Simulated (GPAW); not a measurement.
# Cu (Fm-3m) in GPAW: a series of runs

Runs on Cu. Level: PBE. Tasks: optical spectrum.

Everything below comes from runs of GPAW 26.7.0. Logs are shortened: lines on timing, memory, paths and dates and some standing lists are left out, and cuts for length are marked. The log counts tension as positive stress, the text compression.

### 1 The structure

It takes space group Fm-3m (No. 225, cubic). The conventional cell has a = 3.639 Å, b = 3.639 Å, c = 3.639 Å, α = 90.00°, β = 90.00°, γ = 90.00°. Cu (site symmetry m-3m) has 12 Cu at 2.57 Å as nearest neighbours.

### 2 Optical spectrum, PBE

run.py

```python
from ase import Atoms
from ase.dft.bandgap import bandgap
from ase.io import write
from gpaw import GPAW, PW
from gpaw.response.df import DielectricFunction

atoms = Atoms(['Cu'],
              cell=[[0.0, 1.8194705475, 1.8194705475],
                    [1.8194705475, 0.0, 1.8194705475],
                    [1.8194705475, 1.8194705475, 0.0]],
              scaled_positions=[[0.0, 0.0, 0.0]],
              pbc=True)

calc = GPAW(mode=PW(400),
            xc='PBE',
            kpts={'size': (10, 10, 10), 'gamma': True},
            occupations={'name': 'fermi-dirac', 'width': 0.05},
            nbands=14,
            convergence={'density': 1e-06},
            maxiter=150,
            txt='gpaw.txt')
atoms.calc = calc
energy = atoms.get_potential_energy()
calc.write('gs.gpw')
write('result.traj', atoms)
print(f'Energy: {energy:.6f} eV')
print('Fermi level:', round(calc.get_fermi_level(), 4), 'eV')
print(f'Gap: {bandgap(calc)[0]:.4f} eV, direct: {bandgap(calc, direct=True)[0]:.4f} eV')

dense = calc.fixed_density(kpts={'size': (32, 32, 32), 'gamma': True},
                           nbands=22, convergence={'bands': 16, 'eigenstates': 1e-7},
                           update_fermi_level=True, txt='dense.txt')
dense.write('dense.gpw', mode='all')

df = DielectricFunction('dense.gpw', frequencies={'type': 'nonlinear', 'domega0': 0.05, 'omega2': 10},
                        eta=0.1, ecut=50, nbands=16, rate='eta', txt='df.txt')
for direction in ['x']:
    df.get_dielectric_function(xc='RPA', direction=direction, filename=f'df_{direction}.csv')
```

Potentials or basis: GPAW PAW data sets (gpaw-data 1.2.1), pw.

Launch:

```sh
$ OMP_NUM_THREADS=1 python run.py
```

gpaw.txt:

```text
__  _  _
 | _ |_)|_||  |
 |__||  | ||/\| - 26.7.0

Input parameters:
  mode=PW(ecut=400.0),
  convergence={'density': 1e-06},
  kpts=MonkhorstPack(size=(10, 10, 10), gamma=True),
  maxiter=150,
  nbands=14,
  occupations=Occupations(name='fermi-dirac', width=0.05),
  xc=XC(name='PBE')

Diagonalizing LCAO Hamiltonian
Converting LCAO to pw mode

       Cu

Atoms  # Å, Bohr magnetons
|   | symbol |        x |        y |        z |    initial magnetic moments |
|---|--------|----------|----------|----------|-----------------------------|
| 0 |     Cu | 0.000000 | 0.000000 | 0.000000 | ( 0.0000,  0.0000,  0.0000) |

Unit cell  # Å
| periodic |        x |        y |        z |  lengths |    angles |
|----------|----------|----------|----------|----------|-----------|
|      yes | 0.000000 | 1.819471 | 1.819471 | 2.573120 | 60.000000 |
|      yes | 1.819471 | 0.000000 | 1.819471 | 2.573120 | 60.000000 |
|      yes | 1.819471 | 1.819471 | 0.000000 | 2.573120 | 60.000000 |

Number of symmetries: 48
Symmetry operations  # r_c * U_cc + t_c -> r_c
|    | kind |            matrix            |
|----|------|------------------------------|
|  0 |  σ   |  1, 0, 0,  1, 0,-1,  1,-1, 0 |
|  1 |  C2  |  1, 0, 0,  1,-1, 0,  1, 0,-1 |
|  2 |  E   |  1, 0, 0,  0, 1, 0,  0, 0, 1 |
|  3 |  σ   |  1, 0, 0,  0, 0, 1,  0, 1, 0 |
|  4 |  C4  |  1, 0,-1,  1, 0, 0,  1,-1, 0 |
|  5 |  S6  |  1, 0,-1,  1,-1, 0,  1, 0, 0 |
|  6 |  σ   |  1, 0,-1,  0, 1,-1,  0, 0,-1 |
|  7 |  C3  |  1, 0,-1,  0, 0,-1,  0, 1,-1 |
|  8 |  S6  |  1,-1, 0,  1, 0, 0,  1, 0,-1 |
|  9 |  C4  |  1,-1, 0,  1, 0,-1,  1, 0, 0 |
| 10 |  C3  |  1,-1, 0,  0,-1, 1,  0,-1, 0 |
| 11 |  σ   |  1,-1, 0,  0,-1, 0,  0,-1, 1 |
| 12 |  σ   |  0, 1, 0,  1, 0, 0,  0, 0, 1 |
| 13 |  C4  |  0, 1, 0,  0, 1,-1, -1, 1, 0 |
| 14 |  C3  |  0, 1, 0,  0, 0, 1,  1, 0, 0 |
| 15 |  S6  |  0, 1, 0, -1, 1, 0,  0, 1,-1 |
| 16 |  C2  |  0, 1,-1,  1, 0,-1,  0, 0,-1 |
| 17 |  σ   |  0, 1,-1,  0, 1, 0, -1, 1, 0 |
| 18 |  S4  |  0, 1,-1,  0, 0,-1,  1, 0,-1 |
| 19 |  C4  |  0, 1,-1, -1, 1, 0,  0, 1, 0 |
| 20 |  C3  |  0, 0, 1,  1, 0, 0,  0, 1, 0 |
| 21 |  σ   |  0, 0, 1,  0, 1, 0,  1, 0, 0 |
| 22 |  S6  |  0, 0, 1,  0,-1, 1, -1, 0, 1 |
| 23 |  C4  |  0, 0, 1, -1, 0, 1,  0,-1, 1 |
| 24 |  S4  |  0, 0,-1,  1, 0,-1,  0, 1,-1 |
| 25 |  C3  |  0, 0,-1,  0, 1,-1,  1, 0,-1 |
| 26 |  C2  |  0, 0,-1,  0,-1, 0, -1, 0, 0 |
| 27 |  S6  |  0, 0,-1, -1, 0, 0,  0,-1, 0 |
| 28 |  S4  |  0,-1, 1,  1,-1, 0,  0,-1, 0 |
| 29 |  C4  |  0,-1, 1,  0, 0, 1, -1, 0, 1 |
| 30 |  C2  |  0,-1, 1,  0,-1, 0,  1,-1, 0 |
| 31 |  σ   |  0,-1, 1, -1, 0, 1,  0, 0, 1 |
| 32 |  C3  |  0,-1, 0,  1,-1, 0,  0,-1, 1 |
| 33 |  S6  |  0,-1, 0,  0, 0,-1, -1, 0, 0 |
| 34 |  S4  |  0,-1, 0,  0,-1, 1,  1,-1, 0 |
| 35 |  C2  |  0,-1, 0, -1, 0, 0,  0, 0,-1 |
| 36 |  C2  | -1, 1, 0,  0, 1, 0,  0, 1,-1 |
| 37 |  S6  | -1, 1, 0,  0, 1,-1,  0, 1, 0 |
| 38 |  S4  | -1, 1, 0, -1, 0, 1, -1, 0, 0 |
| 39 |  C3  | -1, 1, 0, -1, 0, 0, -1, 0, 1 |
| 40 |  S6  | -1, 0, 1,  0, 0, 1,  0,-1, 1 |
| 41 |  C2  | -1, 0, 1,  0,-1, 1,  0, 0, 1 |
| 42 |  C3  | -1, 0, 1, -1, 1, 0, -1, 0, 0 |
| 43 |  S4  | -1, 0, 1, -1, 0, 0, -1, 1, 0 |
| 44 |  C2  | -1, 0, 0,  0, 0,-1,  0,-1, 0 |
| 45 |  i   | -1, 0, 0,  0,-1, 0,  0, 0,-1 |
| 46 |  σ   | -1, 0, 0, -1, 1, 0, -1, 0, 1 |
| 47 |  C2  | -1, 0, 0, -1, 0, 1, -1, 1, 0 |

BZ-sampling:
  Number of BZ points: 1000
  Number of IBZ points: 47

  Monkhorst-Pack size: [10, 10, 10]
  Monkhorst-Pack shift: [0.05, 0.05, 0.05]

K-points  # in reciprocal-cell coordinates
|     |                                coordinates |     weight |
|-----|--------------------------------------------|------------|
|   0 | (  0.00000000,   0.00000000,   0.00000000) | 0.00100000 |
|   1 | (  0.10000000,   0.10000000,   0.00000000) | 0.00600000 |
|   2 | (  0.10000000,   0.10000000,   0.10000000) | 0.00800000 |
|   3 | (  0.20000000,   0.10000000,   0.10000000) | 0.01200000 |
|   4 | (  0.20000000,   0.20000000,   0.00000000) | 0.00600000 |
|   5 | (  0.20000000,   0.20000000,   0.10000000) | 0.02400000 |
|   6 | (  0.20000000,   0.20000000,   0.20000000) | 0.00800000 |
|   7 | (  0.30000000,   0.20000000,   0.10000000) | 0.02400000 |
|   8 | (  0.30000000,   0.20000000,   0.20000000) | 0.02400000 |
|   9 | (  0.30000000,   0.30000000,   0.00000000) | 0.00600000 |
| ... |                                            |            |
|  46 | (  0.50000000,   0.50000000,   0.50000000) | 0.00400000 |

Plane wave coefficients: 229
Cutoff: 400.0 eV

Spin-components: 1 (collinear spins)
Bands:           14
Projectors:      6
Spin-degeneracy: 2
Datatype:        complex128

Parallelization:
  kpt:    1
  domain: 1
  band:   1

Density:
  Valence electrons: 11.0
  Components: 1
  Grid points: [12 12 12]
  Charge: 0.0  # |e|

Potential:
  Grid points: [12 12 12]

species:
  Cu:
    name:    Copper
    Z:       29.0
    valence: 11
    core:    18
    charge:  0.0  # [|e|]
    compensation charges:
      type: gauss
      rc: 0.33  # [Å]
      lmax: 2
    cutoffs:
      filter: 2.06  # [Å]
      core: 2.43  # [Å]
    projectors
    | kind |    occ | energy [eV] | rcut [Å] |
    |------|--------|-------------|----------|
    |   4s |  1.000 |      -4.609 |    1.164 |
    |   4p |  0.000 |      -0.698 |    1.164 |
    |   3d | 10.000 |      -5.039 |    1.058 |
    |    s |        |      22.603 |    1.164 |
    |    p |        |      26.513 |    1.164 |
    |    d |        |      22.172 |    1.058 |

    Using partial waves for Cu as LCAO basis

Reference energy: -45021.451841  # eV

eigensolver:
  PPCG
  Converge bands: occupied
  niter=2

density mixing:
  MSR1-Mixer
  Pratt-step length: 0.05
  Maximum mixing coefficient: 0.75
  Old densities: 10
  SVD Regularization: 0.005
  Good broyden scale: 1.0
  Trust region scale: 1.0
  Backstep threshold: 4.0
  History deletion threshold: 6.0
  Fourier metric: weight=20.0, sigma=0.015

occupation numbers:
  Fermi-Dirac:
    width: 0.0500  # eV

poisson solver:
  ecut: 3200.0  # eV

xc functional:
  name: PBE with 2 nearest neighbor stencil

convergence criteria:
- Maximum integral of absolute [dens]ity change: 1e-06 electrons / valence electron
- Maximum [total energy] change in last 3 cyles: 0.0005 eV / valence electron
- Maximum integral of absolute [eigenst]ate change: 4e-08 eV^2 / valence electron
maximum number of iterations: 150

SCF iterations
|iter     | |      energy | eigst |  dens |
|---------|-|-------------|-------|-------|
|iter:   1| |   -4.480795 | -0.53 |       |
|iter:   2| |   -4.108070 | -3.15 | -0.89 |
|iter:   3| |   -3.544792 | -2.20 | -0.99 |
|iter:   4| |   -3.535506 | -4.48 | -1.78 |
|iter:   5| |   -3.528780 | -3.81 | -1.94 |
|iter:   6| |   -3.528787 | -6.78 | -3.51 |
|iter:   7| |   -3.528783c| -6.81 | -3.70 |
|iter:   8| |   -3.528783c| -8.21c| -4.93 |
|iter:   9| |   -3.528783c| -8.36c| -5.26 |
|iter:  10| |   -3.528783c| -9.99c| -6.45c|

Converged in 10 steps
Energy contributions relative to reference atoms: (reference = -45021.451841)

Energy contributions:
  Kinetic:         -13.660320
  Coulomb:          10.693713
  Zero:              0.252315
  External:          0.000000
  Xc:               -0.812241
  Entropy:          -0.004501
  Spinorbit:         0.000000
  ----------------------------
  Free energy:      -3.531033
  Extrapolated:     -3.528783

dipole moment: (-7.933692, -7.933692, -7.933692)  # |e|*Ang

Fermi level: 7.698
Eigenvalues  # (at kpt = [0.000, 0.000, 0.000])
| band index |      eig [eV] | occ [0-2] |
|------------|---------------|-----------|
|          0 |        -1.435 |     2.000 |
|          1 |         4.843 |     2.000 |
|          2 |         4.843 |     2.000 |
|          3 |         4.843 |     2.000 |
|          4 |         5.638 |     2.000 |
|          5 |         5.638 |     2.000 |
|          6 |        30.622 |     0.000 |
|          7 |        32.868 |     0.000 |
|          8 |        32.868 |     0.000 |
|          9 |        32.868 |     0.000 |
|         10 |        35.119 |     0.000 |
|         11 |        35.119 |     0.000 |
|         12 |        35.119 |     0.000 |
|         13 |        38.947 |     0.000 |

No gap
No difference between direct/indirect transitions
# Writing to gs.gpw (mode='')
```

It took 69 s on 1 thread of Arm Neoverse V2, shared host; peak memory 0.37 GiB.

Results:

```yaml
Free_energy: -3.5310 eV
Band_gap_on_the_k_mesh: none (metal or under the smearing width)
```

Dielectric function (mean over the directions given):
| energy (eV) | real part | imaginary part |
| --- | --- | --- |
| 0.67 | -145.71 | 47.27 |
| 1.04 | -56.69 | 13.00 |
| 1.54 | -18.73 | 6.14 |
| 2.00 | -9.42 | 8.53 |
| 2.54 | -5.35 | 7.14 |
| 2.91 | -3.61 | 7.07 |
| 3.43 | -2.37 | 5.85 |
| 3.89 | -1.07 | 6.18 |
| 4.44 | -0.18 | 6.16 |
| 4.79 | -2.44 | 6.86 |
| 5.31 | -2.71 | 4.93 |
| 5.76 | -2.28 | 3.56 |
| 6.31 | -1.64 | 3.24 |
| 6.79 | -0.91 | 3.09 |
| 7.12 | -1.27 | 2.88 |
| 7.63 | -0.89 | 2.50 |
| 8.16 | -0.87 | 2.12 |
| 8.71 | -0.67 | 2.15 |
| 9.08 | -0.63 | 1.90 |
| 9.56 | -0.38 | 1.66 |
| 10.06 | -0.25 | 1.54 |
| 10.57 | -0.05 | 1.49 |
| 10.88 | -0.02 | 1.52 |
| 11.41 | 0.07 | 1.41 |
| 11.96 | 0.15 | 1.54 |
| 12.42 | 0.13 | 1.44 |
| 12.88 | 0.09 | 1.42 |
| 13.36 | 0.12 | 1.37 |
| 13.85 | 0.15 | 1.30 |
| 14.35 | 0.11 | 1.34 |
| 14.86 | 0.07 | 1.27 |
| 15.26 | 0.00 | 1.21 |
| 15.80 | -0.01 | 1.05 |
| 16.36 | 0.07 | 0.98 |
| 16.93 | 0.06 | 0.80 |
| 17.36 | 0.06 | 0.84 |
| 17.96 | 0.08 | 0.73 |
| 18.58 | 0.17 | 0.66 |
| 19.22 | 0.24 | 0.53 |
| 19.87 | 0.27 | 0.49 |

Caveat: the intraband term hangs on this k mesh; the long-wavelength limit can be off by several per cent where d states take part; independent-particle spectra lack excitons.

### 3 Optical spectrum, PBE

This run uses another cell than the first one, of 12.28 Å³/atom, 1.020 times its volume.

run.py: that of step 2 with these lines changed.

```diff
@@ -7,5 +7,5 @@
 atoms = Atoms(['Cu'],
-              cell=[[0.0, 1.8194705475, 1.8194705475],
-                    [1.8194705475, 0.0, 1.8194705475],
-                    [1.8194705475, 1.8194705475, 0.0]],
+              cell=[[0.0, 1.8312856224, 1.8312856224],
+                    [1.8312856224, 0.0, 1.8312856224],
+                    [1.8312856224, 1.8312856224, 0.0]],
               scaled_positions=[[0.0, 0.0, 0.0]],
```

Potentials or basis: GPAW PAW data sets (gpaw-data 1.2.1), pw.

Launch:

```sh
$ OMP_NUM_THREADS=1 python run.py
```

gpaw.txt:

```text
__  _  _
 | _ |_)|_||  |
 |__||  | ||/\| - 26.7.0

Input parameters:
  mode=PW(ecut=400.0),
  convergence={'density': 1e-06},
  kpts=MonkhorstPack(size=(10, 10, 10), gamma=True),
  maxiter=150,
  nbands=14,
  occupations=Occupations(name='fermi-dirac', width=0.05),
  xc=XC(name='PBE')

Diagonalizing LCAO Hamiltonian
Converting LCAO to pw mode

       Cu

Atoms  # Å, Bohr magnetons
|   | symbol |        x |        y |        z |    initial magnetic moments |
|---|--------|----------|----------|----------|-----------------------------|
| 0 |     Cu | 0.000000 | 0.000000 | 0.000000 | ( 0.0000,  0.0000,  0.0000) |

Unit cell  # Å
| periodic |        x |        y |        z |  lengths |    angles |
|----------|----------|----------|----------|----------|-----------|
|      yes | 0.000000 | 1.831286 | 1.831286 | 2.589829 | 60.000000 |
|      yes | 1.831286 | 0.000000 | 1.831286 | 2.589829 | 60.000000 |
|      yes | 1.831286 | 1.831286 | 0.000000 | 2.589829 | 60.000000 |

Number of symmetries: 48
Symmetry operations  # r_c * U_cc + t_c -> r_c
|    | kind |            matrix            |
|----|------|------------------------------|
|  0 |  σ   |  1, 0, 0,  1, 0,-1,  1,-1, 0 |
|  1 |  C2  |  1, 0, 0,  1,-1, 0,  1, 0,-1 |
|  2 |  E   |  1, 0, 0,  0, 1, 0,  0, 0, 1 |
|  3 |  σ   |  1, 0, 0,  0, 0, 1,  0, 1, 0 |
|  4 |  C4  |  1, 0,-1,  1, 0, 0,  1,-1, 0 |
|  5 |  S6  |  1, 0,-1,  1,-1, 0,  1, 0, 0 |
|  6 |  σ   |  1, 0,-1,  0, 1,-1,  0, 0,-1 |
|  7 |  C3  |  1, 0,-1,  0, 0,-1,  0, 1,-1 |
|  8 |  S6  |  1,-1, 0,  1, 0, 0,  1, 0,-1 |
|  9 |  C4  |  1,-1, 0,  1, 0,-1,  1, 0, 0 |
| 10 |  C3  |  1,-1, 0,  0,-1, 1,  0,-1, 0 |
| 11 |  σ   |  1,-1, 0,  0,-1, 0,  0,-1, 1 |
| 12 |  σ   |  0, 1, 0,  1, 0, 0,  0, 0, 1 |
| 13 |  C4  |  0, 1, 0,  0, 1,-1, -1, 1, 0 |
| 14 |  C3  |  0, 1, 0,  0, 0, 1,  1, 0, 0 |
| 15 |  S6  |  0, 1, 0, -1, 1, 0,  0, 1,-1 |
| 16 |  C2  |  0, 1,-1,  1, 0,-1,  0, 0,-1 |
| 17 |  σ   |  0, 1,-1,  0, 1, 0, -1, 1, 0 |
| 18 |  S4  |  0, 1,-1,  0, 0,-1,  1, 0,-1 |
| 19 |  C4  |  0, 1,-1, -1, 1, 0,  0, 1, 0 |
| 20 |  C3  |  0, 0, 1,  1, 0, 0,  0, 1, 0 |
| 21 |  σ   |  0, 0, 1,  0, 1, 0,  1, 0, 0 |
| 22 |  S6  |  0, 0, 1,  0,-1, 1, -1, 0, 1 |
| 23 |  C4  |  0, 0, 1, -1, 0, 1,  0,-1, 1 |
| 24 |  S4  |  0, 0,-1,  1, 0,-1,  0, 1,-1 |
| 25 |  C3  |  0, 0,-1,  0, 1,-1,  1, 0,-1 |
| 26 |  C2  |  0, 0,-1,  0,-1, 0, -1, 0, 0 |
| 27 |  S6  |  0, 0,-1, -1, 0, 0,  0,-1, 0 |
| 28 |  S4  |  0,-1, 1,  1,-1, 0,  0,-1, 0 |
| 29 |  C4  |  0,-1, 1,  0, 0, 1, -1, 0, 1 |
| 30 |  C2  |  0,-1, 1,  0,-1, 0,  1,-1, 0 |
| 31 |  σ   |  0,-1, 1, -1, 0, 1,  0, 0, 1 |
[... 57 lines left out ...]
  Grid points: [12 12 12]
  Charge: 0.0  # |e|

Potential:
  Grid points: [12 12 12]

species:
  Cu:
    name:    Copper
    Z:       29.0
    valence: 11
    core:    18
    charge:  0.0  # [|e|]
    compensation charges:
      type: gauss
      rc: 0.33  # [Å]
      lmax: 2
    cutoffs:
      filter: 2.06  # [Å]
      core: 2.43  # [Å]
    projectors
    | kind |    occ | energy [eV] | rcut [Å] |
    |------|--------|-------------|----------|
    |   4s |  1.000 |      -4.609 |    1.164 |
    |   4p |  0.000 |      -0.698 |    1.164 |
    |   3d | 10.000 |      -5.039 |    1.058 |
    |    s |        |      22.603 |    1.164 |
    |    p |        |      26.513 |    1.164 |
    |    d |        |      22.172 |    1.058 |

    Using partial waves for Cu as LCAO basis

Reference energy: -45021.451841  # eV

eigensolver:
  PPCG
  Converge bands: occupied
  niter=2

density mixing:
  MSR1-Mixer
  Pratt-step length: 0.05
  Maximum mixing coefficient: 0.75
  Old densities: 10
  SVD Regularization: 0.005
  Good broyden scale: 1.0
  Trust region scale: 1.0
  Backstep threshold: 4.0
  History deletion threshold: 6.0
  Fourier metric: weight=20.0, sigma=0.015

occupation numbers:
  Fermi-Dirac:
    width: 0.0500  # eV

poisson solver:
  ecut: 3200.0  # eV

xc functional:
  name: PBE with 2 nearest neighbor stencil

convergence criteria:
- Maximum integral of absolute [dens]ity change: 1e-06 electrons / valence electron
- Maximum [total energy] change in last 3 cyles: 0.0005 eV / valence electron
- Maximum integral of absolute [eigenst]ate change: 4e-08 eV^2 / valence electron
maximum number of iterations: 150

SCF iterations
|iter     | |      energy | eigst |  dens |
|---------|-|-------------|-------|-------|
|iter:   1| |   -4.470980 | -0.55 |       |
|iter:   2| |   -4.098139 | -3.14 | -0.89 |
|iter:   3| |   -3.544257 | -2.19 | -0.99 |
|iter:   4| |   -3.535498 | -4.54 | -1.78 |
|iter:   5| |   -3.528901 | -3.86 | -1.94 |
|iter:   6| |   -3.528908 | -6.71 | -3.53 |
|iter:   7| |   -3.528904c| -6.83 | -3.72 |
|iter:   8| |   -3.528904c| -8.04c| -4.89 |
|iter:   9| |   -3.528904c| -8.52c| -5.29 |
|iter:  10| |   -3.528904c| -9.96c| -6.17c|

Converged in 10 steps
Energy contributions relative to reference atoms: (reference = -45021.451841)

Energy contributions:
  Kinetic:         -14.126328
  Coulomb:          11.046034
  Zero:              0.248660
  External:          0.000000
  Xc:               -0.695082
  Entropy:          -0.004374
  Spinorbit:         0.000000
  ----------------------------
  Free energy:      -3.531091
  Extrapolated:     -3.528904

dipole moment: (-7.978954, -7.978954, -7.978954)  # |e|*Ang

Fermi level: 7.462
Eigenvalues  # (at kpt = [0.000, 0.000, 0.000])
| band index |      eig [eV] | occ [0-2] |
|------------|---------------|-----------|
|          0 |        -1.531 |     2.000 |
|          1 |         4.660 |     2.000 |
|          2 |         4.660 |     2.000 |
|          3 |         4.660 |     2.000 |
|          4 |         5.431 |     2.000 |
|          5 |         5.431 |     2.000 |
|          6 |        30.207 |     0.000 |
|          7 |        32.309 |     0.000 |
|          8 |        32.309 |     0.000 |
|          9 |        32.309 |     0.000 |
|         10 |        34.566 |     0.000 |
|         11 |        34.566 |     0.000 |
|         12 |        34.566 |     0.000 |
|         13 |        38.380 |     0.000 |

No gap
No difference between direct/indirect transitions
# Writing to gs.gpw (mode='')
```

df.txt:

```text
NonLinearFrequencyDescriptor(from 0.000 to 60.424 eV, 346 points)
NonLinearFrequencyDescriptor(from 0.000 to 60.424 eV, 346 points)

Calculating chi0 body with:
    Ground state adapter containing:
    Number of spins: 1
    Number of kpoints: 32768
    Number of irreducible kpoints: 897
    Number of completely occupied states: 5
    Number of partially occupied states: 6

    Linear response parametrization:
    q_c: [0.0, 0.0, 0.0]
    Number of frequency points: 346
[... 42 lines left out ...]
    Number of spins: 1
    Number of kpoints: 32768
    Number of irreducible kpoints: 897
    Number of completely occupied states: 5
    Number of partially occupied states: 6

Symmetries of q_c:
    Direct symmetries (Uq -> q): 48
    Indirect symmetries (TUq -> q): 0
In total 48 allowed symmetries.

Integral kind: intraband
Plasma frequency:
[[8.52-0.j 0.  -0.j 0.  -0.j]
 [0.  -0.j 8.52-0.j 0.  -0.j]
 [0.  -0.j 0.  -0.j 8.52-0.j]]

Finished calculating chi0
```

Wall time 69 s (1 thread of Arm Neoverse V2, shared host); peak memory 0.38 GiB.

What came out:

```yaml
Free_energy: -3.5311 eV
Band_gap_on_the_k_mesh: none (metal or under the smearing width)
```

Dielectric function (mean over the directions given):
| energy (eV) | real part | imaginary part |
| --- | --- | --- |
| 0.67 | -143.98 | 46.76 |
| 1.04 | -55.91 | 12.87 |
| 1.54 | -18.30 | 6.32 |
| 2.00 | -9.37 | 8.46 |
| 2.54 | -5.23 | 7.18 |
| 2.91 | -3.47 | 6.99 |
| 3.43 | -2.01 | 5.86 |
| 3.89 | -1.10 | 6.42 |
| 4.44 | -0.42 | 7.50 |
| 4.79 | -2.64 | 6.56 |
| 5.31 | -2.66 | 4.71 |
| 5.76 | -1.95 | 3.51 |
| 6.31 | -1.64 | 3.14 |
| 6.79 | -1.23 | 3.17 |
| 7.12 | -1.25 | 2.74 |
| 7.63 | -0.96 | 2.62 |
| 8.16 | -0.70 | 2.19 |
| 8.71 | -0.75 | 2.06 |
| 9.08 | -0.64 | 1.80 |
| 9.56 | -0.35 | 1.67 |
| 10.06 | -0.24 | 1.54 |
| 10.57 | -0.03 | 1.49 |
| 10.88 | -0.05 | 1.51 |
| 11.41 | 0.13 | 1.38 |
| 11.96 | 0.06 | 1.49 |
| 12.42 | 0.12 | 1.43 |
| 12.88 | 0.10 | 1.39 |
| 13.36 | 0.09 | 1.33 |
| 13.85 | 0.15 | 1.32 |
| 14.35 | 0.07 | 1.28 |
| 14.86 | 0.02 | 1.22 |
| 15.26 | -0.03 | 1.13 |
| 15.80 | 0.00 | 1.00 |
| 16.36 | -0.02 | 0.98 |
| 16.93 | 0.10 | 0.85 |
| 17.36 | 0.06 | 0.76 |
| 17.96 | 0.11 | 0.64 |
| 18.58 | 0.13 | 0.61 |
| 19.22 | 0.25 | 0.54 |
| 19.87 | 0.32 | 0.46 |

Caveat: the intraband term hangs on this k mesh; the long-wavelength limit can be off by several per cent where d states take part; independent-particle spectra lack excitons.

[end of part 1 of 2]
